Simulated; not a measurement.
WS₂: pressure and energy less free atoms against volume per atom

Results calculated with an electronic-structure code, not measured. Periodic Kohn-Sham DFT of a crystal at fixed atoms; pressure and stress are positive in compression; the energy is the free energy less that of spherical unpolarised free atoms; site moments are those in the method's own spheres, positive along +z.

Cell of the first row (space group R3m, No. 160):
```
CELL_PARAMETERS angstrom
1.54680 0.89300 6.03750
-1.54680 0.89300 6.03750
0.00000 -1.78610 6.03750
ATOMIC_POSITIONS crystal
W 0.00000 0.00000 0.00000
S 0.75030 0.75030 0.75030
S 0.58100 0.58100 0.58100
```

Settings of every row: method all-electron LAPW; functional PBE; relativity scalar; k mesh 13x13x13; filling fermi-dirac; smearing width 0.08 eV; basis error target 0.5 meV/atom; nucleus gaussian.

Atom start moment: 0 on all atoms.

Limits: a layered crystal: even scaling strains the bonds within the layers, so this curve is stiffer than the crystal under pressure; no spin-orbit coupling on heavy atoms.

```
row  volume per atom (Å³)  pressure (GPa)  energy less free atoms (eV/atom)
  1                16.679          17.021                           -7.2747
  2                17.034          12.455                           -7.3072
  3                17.389           8.343                           -7.3301
  4                17.566           6.443                           -7.3383
  5                17.744            4.64                           -7.3444
  6                17.921            2.93                           -7.3486
  7                18.099           1.305                            -7.351
  8                18.454               ?                                 ?
  9                18.809          -4.403                           -7.3436
```

Question: what pressure and energy less free atoms should row 8 give?

Worked fit of pressure. Take u = (V_r/V)^(2/3) − 1 with V_r = 17.655 Å³ an atom, which is twice the finite (Eulerian) strain; such expansions in the strain, on which the Birch-Murnaghan equation of state is built, carry the rest volume and the bulk modulus. The shown rows have u = 0.03864, 0.02416, 0.01017, 0.00337, -0.00335, -0.00992, -0.01642, -0.04133. Least squares give pressure = 5.5311 + 269.042 × u + 714.14 × u² + 486 × u³ GPa; a parabola predicts inner rows, each left out in turn, worse (root mean square 0.0079 against 0.0026 GPa). The rows lie off it by 0.000, 0.000, 0.001, -0.003, 0.002, -0.002, 0.001, 0.000. The pressure vanishes at u = -0.0218, or V = 18.25 Å³ an atom, and there the bulk modulus at fixed shape and fractions is B = −V dP/dV = (2/3)(1 + u) dP/du = 156 GPa. Letting shape and atoms relax would as a rule lower it, by much in layered, chain or molecular crystals. The withheld row has u = -0.02908, so the fit gives 5.5311 + 269.042 × (-0.02908) + 714.14 × (-0.02908)² + 486 × (-0.02908)³ = -1.701 GPa.

The calculation gave -1.698 GPa. The fit lies 0.003 GPa (0.014 % of the column's range) below it; its largest miss of a shown row is 0.003 GPa.

Worked fit of energy less free atoms. Take u = (V_r/V)^(2/3) − 1 with V_r = 17.655 Å³ an atom, which is twice the finite (Eulerian) strain; such expansions in the strain, on which the Birch-Murnaghan equation of state is built, carry the rest volume and the bulk modulus. The shown rows have u = 0.03864, 0.02416, 0.01017, 0.00337, -0.00335, -0.00992, -0.01642, -0.04133. Least squares give energy less free atoms = −7.3416 + 0.9176 × u + 21.039 × u² eV/atom; a straight line predicts inner rows, each left out in turn, worse (root mean square 0.01 against 4.1e-05 eV/atom). All shown rows lie on it to the printed digit. Its lowest point lies at u = -0.0218, or V = 18.25 Å³ an atom, and the curvature there gives the bulk modulus at fixed shape and fractions, B = (4/9)(1 + u)² E″(u)/V = 157 GPa. Letting shape and atoms relax would as a rule lower it, by much in layered, chain or molecular crystals. The withheld row has u = -0.02908, so the fit gives −7.3416 + 0.9176 × (-0.02908) + 21.039 × (-0.02908)² = -7.3505 eV/atom.

The calculation gave -7.3505 eV/atom. The fit meets it to the printed digit.

Time and hardware: 9 timed runs behind this (inputs of 3 atoms) took 2.4 to 5.8 min of wall time each (median 4.3 min), on one thread of various Arm Neoverse and Intel Xeon processors. Launch command: `dft run input.yaml --threads 1 --pin off --max-ram 4096MiB --backend cpu --events-out ev --progress --plain --runs-dir out`. The hosts were shared with other jobs. The program was a development build.
